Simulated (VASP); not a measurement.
# LiO (P6_3/mmc) in VASP: settings compared

One crystal, LiO, is run at these levels: PBEsol, r2SCAN; tasks: single point.

Program: VASP 6.6.1. These are calculated values, not measurements. Logs are shortened: lines on timing, memory, paths and dates and some standing lists are left out, and cuts for length are marked.

## (1) Starting point

It takes space group P6_3/mmc (No. 194, hexagonal). Conventional cell: a = 3.123 Å, b = 3.123 Å, c = 7.552 Å, α = 90.00°, β = 90.00°, γ = 120.00°. Li (site symmetry -3m) is surrounded by 6 O at 2.12 Å. Li (site symmetry -6m2) has 6 O at 1.96 Å as nearest neighbours. Around O (site symmetry 3m) lie 1 O at 1.53 Å.

The cell comes from a database or a generator and needn't be the stable form of this composition.

## (2) Single point, PBEsol

The input, INCAR:

```
ALGO = Fast
EDIFF = 1E-7
ENCUT = 900
GGA = PS
ISIF = 2
ISMEAR = 0
LASPH = True
LCHARG = True
LELF = True
LREAL = False
LVHAR = True
LWAVE = False
NELM = 80
PREC = Accurate
SIGMA = 0.02
```

The input, KPOINTS:

```
k-points
0
Gamma
  12 12 4
```

The input, POSCAR:

```
LiO
1.0
    3.1226400000      0.0000000000      0.0000000000
   -1.5613200000      2.7042900000      0.0000000000
    0.0000000000      0.0000000000      7.5517800000
Li O
4 4
Direct
    0.0000000000      0.0000000000      0.0000000000
    0.0000000000      0.0000000000      0.5000000000
    0.3333300000      0.6666700000      0.2500000000
    0.6666700000      0.3333300000      0.7500000000
    0.3333300000      0.6666700000      0.6486700000
    0.6666700000      0.3333300000      0.1486700000
    0.6666700000      0.3333300000      0.3513300000
    0.3333300000      0.6666700000      0.8513300000
```

Potentials or basis: VASP PAW PBE potentials, release 64 (Li_sv, O_h).

The run is started by

```sh
> cat potpaw_PBE.64/Li_sv/POTCAR potpaw_PBE.64/O_h/POTCAR > POTCAR
> mpirun -np 1 vasp_std > vasp.out
```

OUTCAR:

```text
EDIFF = 1E-7
   ENCUT = 900
   GGA = PS
   ISIF = 2
   ISMEAR = 0
   LASPH = True
   LREAL = False
   NELM = 80
   PREC = Accurate

 ion  position               nearest neighbor table
   1  0.000  0.000  0.000-
   2  0.000  0.000  0.500-
   3  0.333  0.667  0.250-   6 1.96   7 1.96   6 1.96   7 1.96   6 1.96   7 1.96
   4  0.667  0.333  0.750-   5 1.96   8 1.96   5 1.96   8 1.96   5 1.96   8 1.96
   5  0.333  0.667  0.649-   4 1.96   4 1.96   4 1.96
   6  0.667  0.333  0.149-   3 1.96   3 1.96   3 1.96
   7  0.667  0.333  0.351-   3 1.96   3 1.96   3 1.96
   8  0.333  0.667  0.851-   4 1.96   4 1.96   4 1.96

  LATTYP: Found a hexagonal cell.
 ALAT       =     3.1226400000
 C/A-ratio  =     2.4183959726

  Lattice vectors:

 A1 = (   3.1226400000,   0.0000000000,   0.0000000000)
 A2 = (  -1.5613200000,   2.7042900000,   0.0000000000)
 A3 = (   0.0000000000,   0.0000000000,   7.5517800000)

Analysis of symmetry for initial positions (statically):
=====================================================================
 Subroutine PRICEL returns:
 Original cell was already a primitive cell.

 Routine SETGRP: Setting up the symmetry group for a
 hexagonal supercell.

 Subroutine GETGRP returns: Found  8 space group operations
 (whereof  4 operations were pure point group operations)
 out of a pool of 24 trial point group operations.

The static configuration has the point symmetry C_2h.
 The point group associated with its full space group is D_2h.

Analysis of symmetry for dynamics (positions and initial velocities):
=====================================================================
 Subroutine PRICEL returns:
 Original cell was already a primitive cell.

 Routine SETGRP: Setting up the symmetry group for a
 hexagonal supercell.

 Subroutine GETGRP returns: Found  8 space group operations
 (whereof  4 operations were pure point group operations)
 out of a pool of 24 trial point group operations.

The dynamic configuration has the point symmetry C_2h.
 The point group associated with its full space group is D_2h.

 Subroutine INISYM returns: Found  8 space group operations
 (whereof  4 operations are pure point group operations),
 and found     1 'primitive' translations

----------------------------------------------------------------------------------------

                                     Primitive cell

  volume of cell :      63.7712

  direct lattice vectors                    reciprocal lattice vectors
     3.122640000  0.000000000  0.000000000     0.320241847  0.184891413  0.000000000
    -1.561320000  2.704290000  0.000000000     0.000000000  0.369782827  0.000000000
     0.000000000  0.000000000  7.551780000     0.000000000  0.000000000  0.132419112

  length of vectors
     3.122640000  3.122643839  7.551780000     0.369783281  0.369782827  0.132419112

  position of ions in fractional coordinates (direct lattice)
     0.000000000  0.000000000  0.000000000
     0.000000000  0.000000000  0.500000000
     0.333330000  0.666670000  0.250000000
     0.666670000  0.333330000  0.750000000
     0.333330000  0.666670000  0.648670000
     0.666670000  0.333330000  0.148670000
     0.666670000  0.333330000  0.351330000
     0.333330000  0.666670000  0.851330000

  ion indices of the primitive-cell ions
   primitive index   ion index
                 1           1
                 2           2
                 3           3
                 4           4
                 5           5
                 6           6
                 7           7
                 8           8

----------------------------------------------------------------------------------------

 KPOINTS: k-points

Automatic generation of k-mesh.
 Grid dimensions read from file:
 generate k-points for:   12   12    4

 Generating k-lattice:

  Cartesian coordinates                     Fractional coordinates (reciprocal lattice)
     0.026686821  0.015407618  0.000000000     0.083333333  0.000000000  0.000000000
     0.000000000  0.030815236  0.000000000     0.000000000  0.083333333  0.000000000
     0.000000000  0.000000000  0.033104778     0.000000000  0.000000000  0.250000000

  Length of vectors
     0.030815273  0.030815236  0.033104778

  Shift w.r.t. Gamma in fractional coordinates (k-lattice)
     0.000000000  0.000000000  0.000000000

 Subroutine IBZKPT returns following result:
 ===========================================

 Found    129 irreducible k-points:

 Following reciprocal coordinates:
            Coordinates               Weight
  0.000000  0.000000  0.000000      1.000000
  0.083333  0.000000  0.000000      4.000000
 -0.083333  0.083333  0.000000      2.000000
  0.166667  0.000000  0.000000      4.000000
 -0.166667  0.166667  0.000000      2.000000
  0.250000  0.000000  0.000000      4.000000
[... 16 lines left out ...]
 -0.083333  0.416667  0.000000      4.000000
 -0.416667  0.333333  0.000000      4.000000
 [... further k-points ...]
   k-points           NKPTS =    129   k-points in BZ     NKDIM =    129   number of bands    NBANDS=     23
   number of dos      NEDOS =    301   number of ions     NIONS =      8
   total plane-waves  NPLWV =  81920
   dimension x,y,z NGX =    32 NGY =   32 NGZ =   80
   dimension x,y,z NGXF=    64 NGYF=   64 NGZF=  160
   ions per type =               4   4
   NGX,Y,Z   is equivalent  to a cutoff of  17.04, 17.04, 17.61 a.u.
   NGXF,Y,Z  is equivalent  to a cutoff of  34.07, 34.07, 35.22 a.u.
 SYSTEM =  unknown system
   PREC   = accura    normal or accurate (medium, high low for compatibility)
   ISTART =      0    job   : 0-new  1-cont  2-samecut
   ICHARG =      2    charge: 1-file 2-atom 10-const
   ISPIN  =      1    spin polarized calculation?
   LNONCOLLINEAR =      F non collinear calculations
   LSORBIT =      F    spin-orbit coupling
   LASPH  =      T    aspherical Exc in radial PAW
   ENCUT  =  900.0 eV  66.15 Ry    8.13 a.u.   7.64  7.64 18.47*2*pi/ulx,y,z
   NELM   =     80;   NELMIN=  2; NELMDL= -5     # of ELM steps
   EDIFF  = 0.1E-06   stopping-criterion for ELM
   LREAL  =      F    real-space projection
   EDIFFG = 0.1E-05   stopping-criterion for IOM
   NSW    =      0    number of steps for IOM
   IBRION =     -1    ionic relax: 0-MD 1-quasi-New 2-CG
   NFREE  =      0    steps in history (QN), initial steepest desc. (CG)
   ISIF   =      2    stress and relaxation
   ISYM   =      2    0-nonsym 1-usesym 2-fastsym
   POTIM  = 0.5000    time-step for ionic-motion
   TEBEG  =    0.0;   TEEND  =   0.0 temperature during run
   PSTRESS=    0.0 pullay stress
   NELECT =      36.0000    total number of electrons
   NUPDOWN=      -1.0000    fix difference up-down
   EMIN   =  10.00;   EMAX   =-10.00  energy-range for DOS
   EFERMI =   0.00;   METHOD = LEGACY
   ISMEAR =     0;   SIGMA  =   0.02  broadening in eV -4-tet -1-fermi 0-gaus
   EFERMI_NEDOS =   21; number of points for ismear=-14 and -15
   IALGO  =     68    algorithm
   IMIX   =      4    mixing-type and parameters
     AMIX     =   0.40;   BMIX     =  1.00
     AMIX_MAG =   1.60;   BMIX_MAG =  1.00
  volume/ion in A,a.u.               =       7.97        53.79
  Fermi-wavevector in a.u.,A,eV,Ry     =   1.353009  2.556817 24.907295  1.830635
  Thomas-Fermi vector in A             =   2.480301
   LORBIT       =      0    0 simple, 1 ext, 2 COOP (PROOUT), +10 PAW based schemes
   GGA     = PS    functional components
   LHFCALC =     F    Hartree Fock is set to
   AEXX    =    0.0000 exact exchange contribution
   IVDW    =     0    specifies the selected vdW correction
   LEPSILON=     F    determine dielectric tensor
   LRPA    =     F    only Hartree local field effects (RPA)
 non-spin polarized calculation
 RMM-DIIS sequential band-by-band and
 Gauss-broadening in eV      SIGMA  =   0.02
  energy-cutoff  :      900.00
  volume of cell :       63.77
 maximum number of plane-waves:      3949
   NGX = 15   NGY = 15   NGZ = 37

 number of electron      36.0000002 magnetization

 Free energy of the ion-electron system (eV)
  ---------------------------------------------------
  ext. energy  EPLUGINS =         0.00000000
  ---------------------------------------------------
  free energy    TOTEN  =       -40.40501072 eV

  energy without entropy =      -40.40501072  energy(sigma->0) =      -40.40501072

 E-fermi :   3.4130     XC(G=0): -10.4592

 val. band max:        3.1623063558   @ k =  -0.0833   0.0833   0.0000
 cond. band min:       5.3120396307   @ k =   0.0000   0.0000   0.0000
 fundamental gap:      2.1497332749
 Fermi energy:         3.4130444537

 k-point     1 :       0.0000    0.0000    0.0000
  band No.  band energies     occupation
      1     -40.1664      2.00000
      2     -40.1526      2.00000
      3     -39.8660      2.00000
      4     -39.8534      2.00000
      5     -17.6706      2.00000
      6     -17.4672      2.00000
[... 15 lines left out ...]
     22       9.7602      0.00000
     23      12.0411      0.00000

 k-point     2 :       0.0833    0.0000    0.0000
  band No.  band energies     occupation
      1     -40.1646      2.00000
      2     -40.1516      2.00000
      3     -39.8643      2.00000
      4     -39.8525      2.00000
      5     -17.6595      2.00000
      6     -17.4601      2.00000
[... 15 lines left out ...]
     22       9.9075      0.00000
     23      12.2533      0.00000

 k-point     3 :      -0.0833    0.0833    0.0000
  band No.  band energies     occupation
      1     -40.1646      2.00000
      2     -40.1516      2.00000
      3     -39.8643      2.00000
      4     -39.8525      2.00000
      5     -17.6595      2.00000
      6     -17.4601      2.00000
[... 15 lines left out ...]
     22       9.9075      0.00000
     23      12.1946      0.00000

 k-point     4 :       0.1667    0.0000    0.0000
  band No.  band energies     occupation
      1     -40.1597      2.00000
      2     -40.1489      2.00000
      3     -39.8597      2.00000
      4     -39.8501      2.00000
      5     -17.6283      2.00000
      6     -17.4411      2.00000
[... 15 lines left out ...]
     22      10.2998      0.00000
     23      12.5456      0.00000

 k-point     5 :      -0.1667    0.1667    0.0000
  band No.  band energies     occupation
      1     -40.1597      2.00000
      2     -40.1489      2.00000
      3     -39.8597      2.00000
      4     -39.8501      2.00000
      5     -17.6283      2.00000
      6     -17.4411      2.00000
[... 15 lines left out ...]
     22      10.2999      0.00000
     23      12.5171      0.00000

 k-point     6 :       0.2500    0.0000    0.0000
  band No.  band energies     occupation
      1     -40.1529      2.00000
      2     -40.1452      2.00000
      3     -39.8534      2.00000
      4     -39.8468      2.00000
      5     -17.5828      2.00000
      6     -17.4164      2.00000
[... 15 lines left out ...]
     22      10.8261      0.00000
     23      12.9158      0.00000

 k-point     7 :      -0.2500    0.2500    0.0000
  band No.  band energies     occupation
      1     -40.1529      2.00000
      2     -40.1452      2.00000
      3     -39.8534      2.00000
      4     -39.8468      2.00000
      5     -17.5828      2.00000
      6     -17.4163      2.00000
[... 353 lines left out ...]
     22      11.2196      0.00000
     23      13.1893      0.00000

 k-point    21 :      -0.3333    0.2500    0.0000
  band No.  band energies     occupation
      1     -40.1487      2.00000
      2     -40.1428      2.00000
      3     -39.8494      2.00000
      4     -39.8446      2.00000
      5     -17.5512      2.00000
      6     -17.4021      2.00000
[... 15 lines left out ...]
     22      11.2196      0.00000
     23      13.1899      0.00000

 k-point    22 :       0.3333    0.0833    0.0000
  band No.  band energies     occupation
      1     -40.1430      2.00000
      2     -40.1396      2.00000
      3     -39.8440      2.00000
      4     -39.8415      2.00000
      5     -17.5038      2.00000
      6     -17.3855      2.00000
[... 15 lines left out ...]
     22      11.7502      0.00000
     23      13.5003      0.00000

 k-point    23 :      -0.0833    0.4167    0.0000
  band No.  band energies     occupation
      1     -40.1430      2.00000
      2     -40.1396      2.00000
      3     -39.8440      2.00000
      4     -39.8415      2.00000
      5     -17.5038      2.00000
      6     -17.3855      2.00000
[... 15 lines left out ...]
     22      11.7502      0.00000
     23      13.4883      0.00000

 k-point    24 :      -0.4167    0.3333    0.0000
  band No.  band energies     occupation
      1     -40.1430      2.00000
      2     -40.1396      2.00000
      3     -39.8440      2.00000
      4     -39.8415      2.00000
      5     -17.5038      2.00000
      6     -17.3855      2.00000
[... 15 lines left out ...]
     22      11.7502      0.00000
     23      13.5403      0.00000

 [... further k-points ...]
[... 5 lines left out ...]
  --------------------------------------------------------------------------------------
  -------------------------------------------------------------------------------------
  Total       -0.1731075     -0.1729436     -0.4053312      0.0001424      0.0000000      0.0000000
  in kB       -4.3491258     -4.3450079    -10.1834778      0.0035785      0.0000000      0.0000000
  external PRESSURE =      -6.2925372 kB  Pullay stress =       0.0000000 kB

 VOLUME and BASIS-vectors are now :
 -----------------------------------------------------------------------------
  energy-cutoff  :      900.00
  volume of cell :       63.77
      direct lattice vectors                 reciprocal lattice vectors
     3.122640000  0.000000000  0.000000000     0.320241847  0.184891413  0.000000000
    -1.561320000  2.704290000  0.000000000     0.000000000  0.369782827  0.000000000
     0.000000000  0.000000000  7.551780000     0.000000000  0.000000000  0.132419112

 POSITION                                       TOTAL-FORCE (eV/Angst)
 -----------------------------------------------------------------------------------
      0.00000      0.00000      0.00000        -0.000000      0.000000     -0.000000
      0.00000      0.00000      3.77589        -0.000000      0.000000     -0.000000
     -0.00002      1.80287      1.88794         0.000163     -0.000094     -0.000000
      1.56134      0.90142      5.66383        -0.000163      0.000094     -0.000000
     -0.00002      1.80287      4.89861         0.000092     -0.000053      0.114459
      1.56134      0.90142      1.12272        -0.000092      0.000053      0.114459
      1.56134      0.90142      2.65317        -0.000092      0.000053     -0.114459
     -0.00002      1.80287      6.42906         0.000092     -0.000053     -0.114459
 -----------------------------------------------------------------------------------
    total drift:                                0.000000     -0.000000      0.000000

  FREE ENERGIE OF THE ION-ELECTRON SYSTEM (eV)
  ---------------------------------------------------
  free  energy   TOTEN  =       -40.4050107240 eV

  energy  without entropy=      -40.4050107240  energy(sigma->0) =      -40.40501072
```

Run time: 18 min. Hardware: 1 thread of Intel Xeon Platinum 8488C (Sapphire Rapids), shared host; peak memory 0.47 GiB.

What came out:

```
Free energy            : -40.4050 eV
Pressure               : -0.6 GPa
Largest force          : 0.114 eV/Å
Band gap on the k mesh : 2.15 eV, indirect (least direct gap 2.16 eV)
```

Forces on the atoms (eV/Å):
```
Li   0.000  0.000  0.000
Li   0.000  0.000  0.000
Li   0.000  0.000  0.000
Li   0.000  0.000  0.000
O    0.000  0.000  0.114
O    0.000  0.000  0.114
O    0.000  0.000 -0.114
O    0.000  0.000 -0.114
```

Caveat: the cutoff is under 1.25 times the usual one of these potentials, so pressure, stress and relaxed cells hold a basis-set (Pulay) error; the PAW data sets were made with another functional, which shifts forces and pressure a little.

## (3) Single point, r2SCAN

The input, INCAR:

```
ALGO = Normal
EDIFF = 1E-7
ENCUT = 520
ISIF = 2
ISMEAR = 0
LASPH = True
LCHARG = True
LELF = True
LMIXTAU = True
LREAL = False
LVHAR = True
LWAVE = False
METAGGA = R2SCAN
NELM = 80
PREC = Accurate
SIGMA = 0.02
```

KPOINTS is that of step 2.

POSCAR is that of step 2.

Potentials or basis: VASP PAW PBE potentials, release 64 (Li_sv, O).

The run is started by

```sh
> cat potpaw_PBE.64/Li_sv/POTCAR potpaw_PBE.64/O/POTCAR > POTCAR
> mpirun -np 1 vasp_std > vasp.out
```

OUTCAR:

```text
EDIFF = 1E-7
   ENCUT = 520
   ISIF = 2
   ISMEAR = 0
   LASPH = True
   LREAL = False
   METAGGA = R2SCAN
   NELM = 80
   PREC = Accurate

 ion  position               nearest neighbor table
   1  0.000  0.000  0.000-   6 2.12   8 2.12   6 2.12   8 2.12   6 2.12   8 2.12
   2  0.000  0.000  0.500-   5 2.12   7 2.12   7 2.12   5 2.12   7 2.12   5 2.12
   3  0.333  0.667  0.250-   6 1.96   7 1.96   6 1.96   7 1.96   6 1.96   7 1.96
   4  0.667  0.333  0.750-   5 1.96   8 1.96   5 1.96   8 1.96   5 1.96   8 1.96
   5  0.333  0.667  0.649-   8 1.53   4 1.96   4 1.96   4 1.96   2 2.12   2 2.12   2 2.12
   6  0.667  0.333  0.149-   7 1.53   3 1.96   3 1.96   3 1.96   1 2.12   1 2.12   1 2.12
[... 842 lines left out ...]
  in kB      -13.4359741    -13.3876086     16.2627793      0.0419239      0.0000000      0.0000000
  external PRESSURE =      -3.5202678 kB  Pullay stress =       0.0000000 kB

 VOLUME and BASIS-vectors are now :
 -----------------------------------------------------------------------------
  energy-cutoff  :      520.00
  volume of cell :       63.77
      direct lattice vectors                 reciprocal lattice vectors
     3.122640000  0.000000000  0.000000000     0.320241847  0.184891413  0.000000000
    -1.561320000  2.704290000  0.000000000     0.000000000  0.369782827  0.000000000
     0.000000000  0.000000000  7.551780000     0.000000000  0.000000000  0.132419112

 POSITION                                       TOTAL-FORCE (eV/Angst)
 -----------------------------------------------------------------------------------
      0.00000      0.00000      0.00000         0.000000      0.000000      0.000000
      0.00000      0.00000      3.77589         0.000000      0.000000      0.000000
     -0.00002      1.80287      1.88794         0.000563     -0.000325      0.000000
      1.56134      0.90142      5.66383        -0.000563      0.000325      0.000000
     -0.00002      1.80287      4.89861        -0.000018      0.000010     -0.137695
      1.56134      0.90142      1.12272         0.000018     -0.000010     -0.137695
      1.56134      0.90142      2.65317         0.000018     -0.000010      0.137695
     -0.00002      1.80287      6.42906        -0.000018      0.000010      0.137695
 -----------------------------------------------------------------------------------
    total drift:                                0.000000      0.000000      0.000000

  FREE ENERGIE OF THE ION-ELECTRON SYSTEM (eV)
  ---------------------------------------------------
  free  energy   TOTEN  =       -46.0618734449 eV

  energy  without entropy=      -46.0618734449  energy(sigma->0) =      -46.06187344
```

Wall time 20 min (1 thread of Intel Xeon Platinum 8488C (Sapphire Rapids), shared host); peak memory 0.27 GiB.

Results:

```yaml
Free_energy: -46.0619 eV
Largest_force: 0.138 eV/Å
Band_gap_on_the_k_mesh: 2.86 eV, indirect (least direct gap 2.87 eV)
```

Forces on the atoms (eV/Å):
```
Li   0.000  0.000  0.000
Li   0.000  0.000  0.000
Li   0.001  0.000  0.000
Li  -0.001  0.000  0.000
O    0.000  0.000 -0.138
O    0.000  0.000 -0.138
O    0.000  0.000  0.138
O    0.000  0.000  0.138
```

Caveat: the cutoff is under 1.25 times the usual one of these potentials, so pressure, stress and relaxed cells hold a basis-set (Pulay) error; the PAW data sets were made with another functional, which shifts forces and pressure a little. A k mesh can miss the band edges.
